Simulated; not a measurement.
An input for the program (Ti2O):

input.yaml

```yaml
crystal:
  lattice:
    - [2.9194, 0.0, 0.0]
    - [-1.4597, 2.5282745638, 0.0]
    - [0.0, 0.0, 4.713]
  atoms:
    - { symbol: Ti, position: [0.3333333333, 0.6666666667, 0.72126], spin: 1.0 }
    - { symbol: Ti, position: [0.6666666667, 0.3333333333, 0.27874], spin: -0.5 }
    - { symbol: O, position: [0.0, 0.0, 0.0] }
hamiltonian:
  xc: { exchange: rpw86, correlation: pbe }
  pseudopotentials: { kind: paw, partial_waves: polarizable }
  dispersion: rvv10
magnetization:
  spin_polarized: true
kpoints:
  mp_grid: { grid: [10, 10, 6] }
scf:
  occupations: { method: fermi_dirac, width: 0.01 }
output:
  forces: true
  stress: true
  eigenvalues: true
  xc_energy_on_converged_density: [lda, pbe, pbesol, rpbe, revpbe, blyp, r2scan]
```

Potentials or basis: built-in PAW polarizable.

The run is started by

```console
$ dft run input.yaml --threads 2 --pin off --max-ram 5120MiB --backend cpu --events-out ev --progress --plain --runs-dir out
```

Problem. What does the program do with it?

Solution. The run stopped without a result. It printed:

Output:

```text
Error: output.xc_energy_on_converged_density with hamiltonian.dispersion: rvv10 — rVV10 stands in the run's components.e_xc, and no spelling names it: the densities would be reported as the semilocal parent's, and the run's own functional could not be listed; converge with dispersion: none
```

Cost: the run behind this (3 atoms in its input) lasted 0.02 s of wall time on 2 threads of Arm Neoverse V1. The host was shared, so the time is rough. The program was a development build.
